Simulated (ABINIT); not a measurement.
Crystal: TaN.

```
CELL_PARAMETERS angstrom
0.00000 2.21132 2.21132
2.21132 0.00000 2.21132
2.21132 2.21132 0.00000
ATOMIC_POSITIONS crystal
Ta 0.50000 0.50000 0.50000
N 0.00000 0.00000 0.00000
```

The cell comes from a database or a generator and needn't be the stable form of this composition.

Program: ABINIT 10.8.3 (patched build). Alike in all runs: task band structure; cell as given; k mesh 10 × 10 × 10; smearing fermi-dirac 0.05 eV.

Question: Order these runs on this cell by their pressure, lowest first.
A. level PBEsol; potentials or basis JTH PAW PBE v2.0; spin SOC, no magnetisation; cutoff (eV) 707; fine-grid cutoff 1306.15 eV
B. level SCAN; potentials or basis JTH PAW PBE v2.0; spin off; cutoff (eV) 816; fine-grid cutoff 1414.99 eV
C. level SOGGA; potentials or basis JTH PAW PBE v2.0; spin SOC, no magnetisation; cutoff (eV) 707; fine-grid cutoff 1306.15 eV
D. level r2SCAN; potentials or basis JTH PAW LDA v2.0; spin off; cutoff (eV) 816; fine-grid cutoff 1414.99 eV
E. level LDA; potentials or basis PseudoDojo NC SR LDA v0.4.1 standard; spin off; cutoff (eV) 1143

Answer: E (-19.6 GPa), C (-12.3 GPa), A (-9.9 GPa), B (-7.6 GPa), D (-4.9 GPa).

Caveats: the PAW data sets were made with another functional, which shifts forces and pressure a little (some runs); so large a pressure means that the cell lies far from this level's equilibrium, or that cutoff or potentials fall short (some runs).

Runs at the PBE level aren't shown here.

Wall times with 2 atoms in the input: LDA band structure, 71 s; r2SCAN band structure, 2.4 min; SCAN band structure, 3.4 min; PBEsol band structure with spin-orbit coupling, 3.8 min; SOGGA band structure with spin-orbit coupling, 4 min. They ran on one thread of Arm Neoverse V2 or Intel Xeon 6975P-C (Granite Rapids). Launch command: `abinit run.abi > log 2>&1`. Each time covers all that its run computed. The hosts were shared with other jobs, which can slow a run.
